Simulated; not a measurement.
VSe2:

```
Se V
1.0
     3.35500    0.00000    0.00000
    -1.67750    2.90552    0.00000
     0.00000    0.00000    6.13400
Se V
2 1
Direct
  0.66667 0.33333 0.75000
  0.33333 0.66667 0.25000
  0.00000 0.00000 0.00000
```

Base run:

```yaml
Program: an electronic-structure code
Functional: PBEsol
Potentials_or_basis: all-electron LAPW, scalar-relativistic
Cutoff: 270 eV
Density_cutoff: 1080 eV
Basis_error_allowed: 0.002 eV/atom
k_mesh: 9 × 9 × 5
Occupations: fermi-dirac, width 0.05 eV
Spin: collinear spin, ferromagnetic start
Starting_moments: "[0.0, 0.0, 2.0] μB"
```

Its results: band gap on the k mesh none (metal or under the smearing width); pressure -1.6 GPa; net moment 0.62 μB per cell; site moments Se -0.03; V +0.62 μB; largest force 0.133 eV/Å.

Question: After a change of settings the same cell gave: band gap on the k mesh none (metal or under the smearing width); pressure 15.4 GPa; net moment 2.45 μB per cell; site moments Se -0.17; V +2.57 μB; largest force 2.282 eV/Å. Which change was it?
A. hubbard terms from none to V d U = 6 eV
B. hubbard terms from none to V d U = 8 eV
C. basis error allowed from 0.002 eV/atom to 0.001 eV/atom

Answer: B.

Caveats: this functional lacks dispersion, which binds the layers, so the pressure and a relaxed spacing across them are unreliable; the magnetic state may not be the lowest (some runs); U is the effective U less J, on atomic orbitals that reach past the spheres (some runs); forces of over 1 eV/Å show positions far from the minimum, so gaps and moduli don't describe the material at rest (some runs).

Not every run made on this cell is shown here.

Run times: 6 timed runs behind this (inputs of 3 atoms) took 17 s to 1.9 min of wall time each (median 32 s), on 4 threads of various Arm Neoverse and Intel Xeon processors. Launch command: `dft run input.yaml --threads 4 --pin off --max-ram 12288MiB --backend cpu --events-out ev --progress --plain --runs-dir out`. The hosts were shared, so the times are rough. The program was a development build.
